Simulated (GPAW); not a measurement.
# PbO (Litharge) (P4/nmm) in GPAW: notebook, part 2 of 2

GPAW 26.7.0. Earlier steps stand in the parts before.

**4. Dielectric tensor, PBE**

This run uses another cell than the first one, of 18.74 Å³/atom, 0.940 times its volume.

Contents of run.py:

```python
import numpy as np
from ase import Atoms
from ase.dft.bandgap import bandgap
from ase.io import write
from gpaw import GPAW, PW
from gpaw.response.df import DielectricFunction

atoms = Atoms(['Pb', 'Pb', 'O', 'O'],
              cell=[[3.9085485738, 0.0, 0.0],
                    [0.0, 3.9085485738, 0.0],
                    [0.0, 0.0, 4.9077264047]],
              scaled_positions=[[0.5, 0.0, 0.76],
                                [0.0, 0.5, 0.24],
                                [0.5, 0.5, 0.0],
                                [0.0, 0.0, 0.0]],
              pbc=True)

calc = GPAW(mode=PW(650),
            xc='PBE',
            kpts={'size': (5, 5, 4), 'gamma': True},
            occupations={'name': 'fermi-dirac', 'width': 0.001},
            nbands=33,
            convergence={'density': 1e-06},
            maxiter=150,
            txt='gpaw.txt')
atoms.calc = calc
energy = atoms.get_potential_energy()
calc.write('gs.gpw')
write('result.traj', atoms)
print(f'Energy: {energy:.6f} eV')
print('Fermi level:', round(calc.get_fermi_level(), 4), 'eV')
print(f'Gap: {bandgap(calc)[0]:.4f} eV, direct: {bandgap(calc, direct=True)[0]:.4f} eV')

for size in [(6, 6, 5)]:
    name = 'x'.join(str(n) for n in size)
    dense = calc.fixed_density(kpts={'size': size, 'gamma': True},
                               nbands=66, convergence={'bands': 60, 'eigenstates': 1e-7},
                               update_fermi_level=True, txt=f'dense-{name}.txt')
    dense.write(f'{name}.gpw', mode='all')
    df = DielectricFunction(f'{name}.gpw', frequencies=np.array([0.0]), hilbert=False, eta=0.001,
                            ecut=80, nbands=60, intraband=False, txt=f'df-{name}.txt')
    for xc in ['RPA']:
        for direction in ['x', 'y', 'z', [0, 1, 1], [1, 0, 1], [1, 1, 0]]:
            e0, e = df.get_macroscopic_dielectric_constant(xc=xc, direction=direction)
            print(f'{name} {xc} {direction}: {e0:.4f} without, {e:.4f} with local fields')
```

Potentials or basis: GPAW PAW data sets (gpaw-data 1.2.1), pw.

Launch:

```sh
$ OMP_NUM_THREADS=1 python run.py
```

gpaw.txt:

```text
__  _  _
 | _ |_)|_||  |
 |__||  | ||/\| - 26.7.0

Input parameters:
  mode=PW(ecut=650.0),
  convergence={'density': 1e-06},
  kpts=MonkhorstPack(size=(5, 5, 4), gamma=True),
  maxiter=150,
  nbands=33,
  occupations=Occupations(name='fermi-dirac', width=0.001),
  xc=XC(name='PBE')

Diagonalizing LCAO Hamiltonian
Converting LCAO to pw mode
   .---------.
  /|         |
 * |         |
 | |  Pb     |
 | |         |
 | |         |
 |Pb---------.
 |/    O    /
 O---------*

Atoms  # Å, Bohr magnetons
|   | symbol |        x |        y |        z |    initial magnetic moments |
[... 158 lines left out ...]
|iter     | |      energy | eigst |  dens |
|---------|-|-------------|-------|-------|
|iter:   1| |  -26.155101 | +0.06 |       |
|iter:   2| |  -24.849889 | -1.28 | -0.98 |
|iter:   3| |  -22.221189 | -0.68 | -1.04 |
|iter:   4| |  -22.195479 | -2.63 | -1.52 |
|iter:   5| |  -22.195585 | -2.69 | -1.75 |
|iter:   6| |  -22.196158c| -3.75 | -2.51 |
|iter:   7| |  -22.196329c| -4.98 | -3.04 |
|iter:   8| |  -22.196318c| -5.43 | -3.58 |
|iter:   9| |  -22.196317c| -6.43 | -3.87 |
|iter:  10| |  -22.196317c| -7.61c| -4.50 |
|iter:  11| |  -22.196317c| -7.64c| -4.82 |
|iter:  12| |  -22.196317c| -8.21c| -5.56 |
|iter:  13| |  -22.196317c| -8.62c| -6.34c|

Converged in 13 steps
Energy contributions relative to reference atoms: (reference = -1138630.631331)

Energy contributions:
  Kinetic:          54.160495
  Coulomb:         -50.848856
  Zero:              0.080932
  External:          0.000000
  Xc:              -25.588887
  Entropy:          -0.000000
  Spinorbit:         0.000000
  ----------------------------
  Free energy:     -22.196317
  Extrapolated:    -22.196317

dipole moment: (-27.365981, -27.365981, -27.590216)  # |e|*Ang

Fermi level: 6.642
Eigenvalues  # (at kpt = [0.000, 0.000, 0.000])
| band index |      eig [eV] | occ [0-2] |
|------------|---------------|-----------|
|          0 |       -12.472 |     2.000 |
|        ... |               |           |
|         12 |        -0.933 |     2.000 |
|         13 |        -0.411 |     2.000 |
|         14 |         1.755 |     2.000 |
|         15 |         1.755 |     2.000 |
|         16 |         4.459 |     2.000 |
|         17 |         4.500 |     2.000 |
[... 8 lines left out ...]
|         26 |        13.957 |     0.000 |
|         27 |        14.480 |     0.000 |
|        ... |               |           |
|         32 |        23.080 |     0.000 |

Gap: 1.490 eV
Transition (v -> c):
  (s=0, k=0, n=19, [0.00, 0.00, 0.00]) -> (s=0, k=15, n=20, [0.40, 0.40, 0.00])
Direct/indirect transitions are different
Direct gap: 2.509 eV
Transition at: (s=0, k=0, n=19, [0.00, 0.00, 0.00])
# Writing to gs.gpw (mode='')
```

stdout:

```text
Energy: -22.196317 eV
Fermi level: 6.6422 eV
Gap: 1.4896 eV, direct: 2.5093 eV
6x6x5 RPA x: 7.2284 without, 6.5228 with local fields
6x6x5 RPA y: 7.2284 without, 6.5228 with local fields
6x6x5 RPA z: 6.5635 without, 6.0123 with local fields
6x6x5 RPA [0, 1, 1]: 6.8960 without, 6.2676 with local fields
6x6x5 RPA [1, 0, 1]: 6.8960 without, 6.2676 with local fields
6x6x5 RPA [1, 1, 0]: 7.2284 without, 6.5228 with local fields
```

df-6x6x5.txt:

```text
FrequencyGridDescriptor(from 0.000 to 0.000 eV, 1 points)
FrequencyGridDescriptor(from 0.000 to 0.000 eV, 1 points)

Calculating chi0 body with:
    Ground state adapter containing:
    Number of spins: 1
    Number of kpoints: 180
    Number of irreducible kpoints: 30
    Number of completely occupied states: 20
    Number of partially occupied states: 20

    Linear response parametrization:
    q_c: [0.0, 0.0, 0.0]
    Number of frequency points: 1
    Planewave cutoff: 80.0
    Number of bands: 60
    Number of planewaves: 127
    Broadening (eta): 0.001

Integrating chi0 body.

Symmetries of q_c:
    Direct symmetries (Uq -> q): 8
    Indirect symmetries (TUq -> q): 8
In total 16 allowed symmetries.

Integral kind: response function

Calculating chi0 optical extensions with:
    Ground state adapter containing:
    Number of spins: 1
    Number of kpoints: 180
    Number of irreducible kpoints: 30
    Number of completely occupied states: 20
    Number of partially occupied states: 20

    Linear response parametrization:
    Number of frequency points: 1
    Planewave cutoff: 80.0
    Number of bands: 60
    Number of planewaves: 127
    Broadening (eta): 0.001
Integrating chi0 head and wings.

Symmetries of q_c:
    Direct symmetries (Uq -> q): 8
    Indirect symmetries (TUq -> q): 8
In total 16 allowed symmetries.

Integral kind: response function wings

Finished calculating chi0
```

What came out:

| Quantity | Value |
| --- | --- |
| Free energy | -22.1963 eV |
| Band gap on the k mesh | 1.49 eV, indirect (least direct gap 2.51 eV) |
| Electronic dielectric tensor (diagonal) | 6.52, 6.52, 6.01 |

Electronic dielectric tensor:
```
6.52 0.00 0.00
0.00 6.52 0.00
0.00 0.00 6.01
```

Caveat: the long-wavelength limit can be off by a per cent or two; spin-orbit coupling is left out, which as a rule narrows the gap of such compounds by several tenths of an eV; an odd mesh through Γ misses points on the zone boundary, where band edges often lie.

**5. Dielectric tensor, PBE**

This run uses another cell than the first one, of 19.14 Å³/atom, 0.960 times its volume.

run.py, as its differences from that of step 4:

```diff
@@ -8,5 +8,5 @@
 atoms = Atoms(['Pb', 'Pb', 'O', 'O'],
-              cell=[[3.9085485738, 0.0, 0.0],
-                    [0.0, 3.9085485738, 0.0],
-                    [0.0, 0.0, 4.9077264047]],
+              cell=[[3.9360744706, 0.0, 0.0],
+                    [0.0, 3.9360744706, 0.0],
+                    [0.0, 0.0, 4.942288997]],
               scaled_positions=[[0.5, 0.0, 0.76],
```

Potentials or basis: GPAW PAW data sets (gpaw-data 1.2.1), pw.

Launch:

```sh
$ OMP_NUM_THREADS=1 python run.py
```

gpaw.txt:

```text
__  _  _
 | _ |_)|_||  |
 |__||  | ||/\| - 26.7.0

Input parameters:
  mode=PW(ecut=650.0),
  convergence={'density': 1e-06},
  kpts=MonkhorstPack(size=(5, 5, 4), gamma=True),
  maxiter=150,
  nbands=33,
  occupations=Occupations(name='fermi-dirac', width=0.001),
  xc=XC(name='PBE')

Diagonalizing LCAO Hamiltonian
Converting LCAO to pw mode
   .---------.
  /|         |
 * |         |
 | |  Pb     |
 | |         |
 | |         |
 |Pb---------.
 |/    O    /
 O---------*

Atoms  # Å, Bohr magnetons
|   | symbol |        x |        y |        z |    initial magnetic moments |
|---|--------|----------|----------|----------|-----------------------------|
| 0 |     Pb | 1.968037 | 0.000000 | 3.756140 | ( 0.0000,  0.0000,  0.0000) |
| 1 |     Pb | 0.000000 | 1.968037 | 1.186149 | ( 0.0000,  0.0000,  0.0000) |
| 2 |      O | 1.968037 | 1.968037 | 0.000000 | ( 0.0000,  0.0000,  0.0000) |
| 3 |      O | 0.000000 | 0.000000 | 0.000000 | ( 0.0000,  0.0000,  0.0000) |

Unit cell  # Å
| periodic |        x |        y |        z |  lengths |    angles |
|----------|----------|----------|----------|----------|-----------|
|      yes | 3.936074 | 0.000000 | 0.000000 | 3.936074 | 90.000000 |
|      yes | 0.000000 | 3.936074 | 0.000000 | 3.936074 | 90.000000 |
|      yes | 0.000000 | 0.000000 | 4.942289 | 4.942289 | 90.000000 |

Number of symmetries: 8
Symmetry operations  # r_c * U_cc + t_c -> r_c
[... 121 lines left out ...]
  Trust region scale: 1.0
  Backstep threshold: 4.0
  History deletion threshold: 6.0
  Fourier metric: weight=20.0, sigma=0.015

occupation numbers:
  Fermi-Dirac:
    width: 0.0010  # eV

poisson solver:
  ecut: 5200.0  # eV

xc functional:
  name: PBE with 2 nearest neighbor stencil

convergence criteria:
- Maximum integral of absolute [dens]ity change: 1e-06 electrons / valence electron
- Maximum [total energy] change in last 3 cyles: 0.0005 eV / valence electron
- Maximum integral of absolute [eigenst]ate change: 4e-08 eV^2 / valence electron
maximum number of iterations: 150

SCF iterations
|iter     | |      energy | eigst |  dens |
|---------|-|-------------|-------|-------|
|iter:   1| |  -26.271245 | +0.07 |       |
|iter:   2| |  -24.939124 | -1.27 | -0.98 |
|iter:   3| |  -22.294647 | -0.66 | -1.04 |
|iter:   4| |  -22.267474 | -2.64 | -1.52 |
|iter:   5| |  -22.266907 | -2.66 | -1.74 |
|iter:   6| |  -22.267347c| -3.69 | -2.52 |
|iter:   7| |  -22.267544c| -4.81 | -3.00 |
|iter:   8| |  -22.267498c| -5.22 | -3.31 |
|iter:   9| |  -22.267496c| -6.39 | -3.79 |
|iter:  10| |  -22.267496c| -7.26 | -4.42 |
|iter:  11| |  -22.267496c| -7.47c| -4.77 |
|iter:  12| |  -22.267496c| -8.08c| -5.63 |
|iter:  13| |  -22.267496c| -8.61c| -6.37c|

Converged in 13 steps
Energy contributions relative to reference atoms: (reference = -1138630.631331)

Energy contributions:
  Kinetic:          50.271264
  Coulomb:         -47.755339
  Zero:              0.092160
  External:          0.000000
  Xc:              -24.875581
  Entropy:          -0.000000
  Spinorbit:         0.000000
  ----------------------------
  Free energy:     -22.267496
  Extrapolated:    -22.267496

dipole moment: (-27.563303, -27.563303, -27.790337)  # |e|*Ang

Fermi level: 6.346
Eigenvalues  # (at kpt = [0.000, 0.000, 0.000])
| band index |      eig [eV] | occ [0-2] |
|------------|---------------|-----------|
|          0 |       -12.531 |     2.000 |
|        ... |               |           |
|         12 |        -1.114 |     2.000 |
|         13 |        -0.638 |     2.000 |
|         14 |         1.637 |     2.000 |
|         15 |         1.637 |     2.000 |
|         16 |         4.278 |     2.000 |
|         17 |         4.330 |     2.000 |
[... 8 lines left out ...]
|         26 |        13.653 |     0.000 |
|         27 |        14.199 |     0.000 |
|        ... |               |           |
|         32 |        22.607 |     0.000 |

Gap: 1.527 eV
Transition (v -> c):
  (s=0, k=0, n=19, [0.00, 0.00, 0.00]) -> (s=0, k=15, n=20, [0.40, 0.40, 0.00])
Direct/indirect transitions are different
Direct gap: 2.469 eV
Transition at: (s=0, k=0, n=19, [0.00, 0.00, 0.00])
# Writing to gs.gpw (mode='')
```

stdout:

```text
Energy: -22.267496 eV
Fermi level: 6.3455 eV
Gap: 1.5266 eV, direct: 2.4692 eV
6x6x5 RPA x: 7.2006 without, 6.4986 with local fields
6x6x5 RPA y: 7.2006 without, 6.4986 with local fields
6x6x5 RPA z: 6.5477 without, 5.9753 with local fields
6x6x5 RPA [0, 1, 1]: 6.8742 without, 6.2370 with local fields
6x6x5 RPA [1, 0, 1]: 6.8742 without, 6.2370 with local fields
6x6x5 RPA [1, 1, 0]: 7.2006 without, 6.4986 with local fields
```

df-6x6x5.txt:

```text
FrequencyGridDescriptor(from 0.000 to 0.000 eV, 1 points)
FrequencyGridDescriptor(from 0.000 to 0.000 eV, 1 points)

Calculating chi0 body with:
    Ground state adapter containing:
    Number of spins: 1
    Number of kpoints: 180
    Number of irreducible kpoints: 30
    Number of completely occupied states: 20
    Number of partially occupied states: 20

    Linear response parametrization:
    q_c: [0.0, 0.0, 0.0]
    Number of frequency points: 1
    Planewave cutoff: 80.0
    Number of bands: 60
    Number of planewaves: 127
    Broadening (eta): 0.001

Integrating chi0 body.

Symmetries of q_c:
    Direct symmetries (Uq -> q): 8
    Indirect symmetries (TUq -> q): 8
In total 16 allowed symmetries.

Integral kind: response function

Calculating chi0 optical extensions with:
    Ground state adapter containing:
    Number of spins: 1
    Number of kpoints: 180
    Number of irreducible kpoints: 30
    Number of completely occupied states: 20
    Number of partially occupied states: 20

    Linear response parametrization:
    Number of frequency points: 1
    Planewave cutoff: 80.0
    Number of bands: 60
    Number of planewaves: 127
    Broadening (eta): 0.001
Integrating chi0 head and wings.

Symmetries of q_c:
    Direct symmetries (Uq -> q): 8
    Indirect symmetries (TUq -> q): 8
In total 16 allowed symmetries.

Integral kind: response function wings

Finished calculating chi0
```

Hardware: 1 thread of Intel Xeon at 2.50GHz (Skylake/Cascade Lake), shared host.

What came out:

- Free energy: -22.2675 eV
- Band gap on the k mesh: 1.53 eV, indirect (least direct gap 2.47 eV)
- Electronic dielectric tensor (diagonal): 6.50, 6.50, 5.98

Electronic dielectric tensor:
```
6.50 0.00 0.00
0.00 6.50 0.00
0.00 0.00 5.98
```

Caveat: the long-wavelength limit can be off by a per cent or two; spin-orbit coupling is left out, which as a rule narrows the gap of such compounds by several tenths of an eV; an odd mesh through Γ misses points on the zone boundary, where band edges often lie. A hybrid or GW would open this gap; PBE tends to underestimate it.

**6. The runs side by side**

```csv
task,level,cell,cutoff (eV),smearing,ranks,band path,band points,response ecut,response k mesh,gap on the mesh (eV)
equation of state,r2SCAN,"P4/nmm, 19.94 Å³/atom",800,fermi-dirac 0.05 eV,4,-,-,-,-,-
band structure,r2SCAN,"P4/nmm, 19.94 Å³/atom",800,fermi-dirac 0.05 eV,-,"GXMGZRAZ,XR,MA",80,-,-,-
dielectric tensor,PBE,"P4/nmm, 18.74 Å³/atom",650,fermi-dirac 0.001 eV,-,-,-,80 eV,6 × 6 × 5,1.49
dielectric tensor,PBE,"P4/nmm, 19.14 Å³/atom",650,fermi-dirac 0.001 eV,-,-,-,80 eV,6 × 6 × 5,1.53
```

Alike in all rows: potentials or basis GPAW PAW data sets (gpaw-data 1.2.1), pw; no spin polarisation; k mesh 5 × 5 × 4.

Caveats: the PAW data sets were made with another functional, which shifts forces and pressure a little (some runs); the long-wavelength limit can be off by a per cent or two (some runs); spin-orbit coupling is left out, which as a rule narrows the gap of such compounds by several tenths of an eV (some runs); an odd mesh through Γ misses points on the zone boundary, where band edges often lie (some runs); spin-orbit coupling is left out, which moves the levels of the heavy elements (some runs).

Total energies depend on the potentials used, so only differences within one code and one set of settings carry meaning.
